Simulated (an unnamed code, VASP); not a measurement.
One calculation of HCl, two programs

```xyz
2
Lattice="-0.0649 2.7346 2.7591 2.8541 -0.0490 2.7432 2.8106 2.6752 -0.0055" Properties=species:S:1:pos:R:3 pbc="T T T"
H     0.0652   -0.0739   -0.0321
Cl    2.7347    2.7543    2.7805
```

Change from the starting cell: all atoms moved at random, cell strained at random.

Alike in both runs: task single point; functional PBE; k mesh 12 × 12 × 12; occupations gaussian, width 0.1 eV; no spin polarisation.

```csv
,VASP,unnamed code
version,VASP 6.6.1,unnamed code
potentials or method,"VASP PAW PBE potentials, release 64 (H, Cl)","scalar-relativistic, plane waves, PAW"
plane-wave cutoff (eV),520,420
valence electrons in the cell,8,8
```

|  | VASP | unnamed code | unnamed code less VASP |
| --- | --- | --- | --- |
| gap on the k mesh at the Fermi level (eV) | none | none | - |
| pressure (GPa) | -8.7 | -8.7 | +0.06 |
| largest component of the traceless stress (GPa) | 1.89 | 1.88 | -0.007 |
| rms of the force components (eV/Å) | 0.428 | 0.428 | -0.0004 |

Atom by atom the forces differ by 0.001 eV/Å (rms over components). A gap of «none» marks a metal or a gap that the smearing closes.

Time and hardware:

- unnamed code: 63 s of wall time on 1 thread (processor not recorded), started by `dft run input.yaml --threads 1 --pin off --max-ram 1331MiB --backend cpu --events-out ev --progress --plain --runs-dir out`.

Each time is that of a single run on a host shared with other jobs, which can slow it. A run may also have computed things that aren't shown. The unnamed code was a development build. These times show the scale of the cost.
